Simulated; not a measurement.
Crystal: LaBi.

```
CELL_PARAMETERS angstrom
0.00000 3.28250 3.28250
3.28250 0.00000 3.28250
3.28250 3.28250 0.00000
ATOMIC_POSITIONS crystal
Bi 0.50000 0.50000 0.50000
La 0.00000 0.00000 0.00000
```

Base run:

| Item | Value |
| --- | --- |
| Program | unnamed code |
| Functional | LDA |
| Potentials or basis | all-electron LAPW, scalar-relativistic |
| Cutoff | 163 eV |
| Density cutoff | 653 eV |
| Basis error allowed | 0.001 eV/atom |
| k mesh | 7 × 7 × 7 |
| Occupations | fermi-dirac, width 0.05 eV |
| Spin | no spin polarisation |
| Hubbard terms | La f U = 8 eV |

Its results: pressure -0.8 GPa.

**Question.** After a change of settings the same cell gave: pressure -1.5 GPa. Which change was it?
A. functional from LDA to r2SCAN; hubbard terms from La f U = 8 eV to none
B. functional from LDA to PBEsol; hubbard terms from La f U = 8 eV to none
C. hubbard terms from La f U = 8 eV to none

**Answer.** C.

Caveats: U is the effective U less J, on atomic orbitals that reach past the spheres (some runs); U without spin polarisation on a metal has little footing (some runs); the U is typed as a test and isn't derived for this compound (some runs).

Not every run made on this cell is shown here.

Time and hardware: 10 timed runs behind this (inputs of 2 atoms) took 3.3 to 9 s of wall time each (median 5 s), on 2 threads of various Arm Neoverse and Intel Xeon processors. Of these: PBEsol single point, 3.3 s; LDA band structure (2 runs), 6.2 to 9 s each. Each time covers all that its run computed. The hosts were shared, so the times are rough. The program was a development build.
